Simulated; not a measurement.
## YN: rattling a relaxed structure

It was relaxed at this level from a Materials Project cell.

Theory: DFT PBE, scalar-relativistic, plane waves, PAW. Plane waves to 420 eV, a k mesh through Γ of 10×10×10 on the computed 2-atom cell and Gaussian smearing (0.02 eV); no spin polarisation.

The cell below (2 atoms, space group F-43m (No. 216)) is relaxed within its symmetry.

```yaml
crystal:
  lattice:
    - [0.00000, 2.63959, 2.63959]
    - [2.63959, 0.00000, 2.63959]
    - [2.63959, 2.63959, 0.00000]
  atoms:
    - { symbol: Y, position: [0.00000, 0.00000, 0.00000] }
    - { symbol: N, position: [0.25000, 0.25000, 0.25000] }
```

For the test a repeat of it with 8 atoms (edges 3.73, 6.47, 6.47 Å) was strained at random (σ = 1.5 % a component), the atoms were moved at random (σ = 0.15 Å), and all was relaxed again on a coarse 4×2×2 mesh (in the run’s order of axes) with 0.10 eV smearing, with no symmetry imposed.

Q: What happens?

A: It returns, within 1 meV/atom of the unmoved cell on that mesh and with the same symmetry when read at 0.1 Å (I-4m2 at 0.01 Å, so small strains and shifts remain). No instability shows in this cell; modes of other wave vectors, which need another repeat, aren't tested. Another cell of YN relaxed alike, in Fm-3m (a cell as deposited in COD), lies 249 meV/atom lower, so this cell isn't the stable form at this level.

Wall times, where recorded: PBE single point (8 atoms), 6.8 s; PBE cell relaxation (3 runs, 2 to 8 atoms), 20 to 61 s each. They ran on one thread of AMD EPYC 7571. Launch command: `dft run input.yaml --threads 1 --pin off --max-ram 2560MiB --backend cpu --events-out ev --progress --plain --runs-dir out`. This isn't a like-for-like benchmark. The hosts were shared, and the program was a development build.
